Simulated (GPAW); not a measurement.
Crystal: NbB2.

```
Nb B
1.0
     3.08600    0.00000    0.00000
    -1.54300    2.67255    0.00000
     0.00000    0.00000    3.30600
Nb B
1 2
Direct
  0.00000 0.00000 0.00000
  0.66667 0.33333 0.50000
  0.33333 0.66667 0.50000
```

Base run:

* Program: GPAW 26.7.0
* Functional: LDA
* Potentials or basis: JTH PAW 2.0, LDA
* Cutoff: 800 eV
* Basis: pw
* k mesh: 10 × 10 × 8
* Occupations: fermi-dirac, width 0.05 eV
* Spin: no spin polarisation

Its results: pressure -5.6 GPa.

Q: The run is repeated on the same cell with these changes: potentials or basis from JTH PAW 2.0, LDA to the program's PAW data sets (release 1.2.1) made for this functional. What comes out?

A: Pressure -6.7 GPa.

Caveats: the program truncates these outside data sets (some runs).

Timing: of two timed runs behind this (LDA band structure; inputs of 3 atoms), the shorter took 81 s of wall time and the longer 85 s, on one thread of Arm Neoverse V1. The hosts were shared with other jobs.
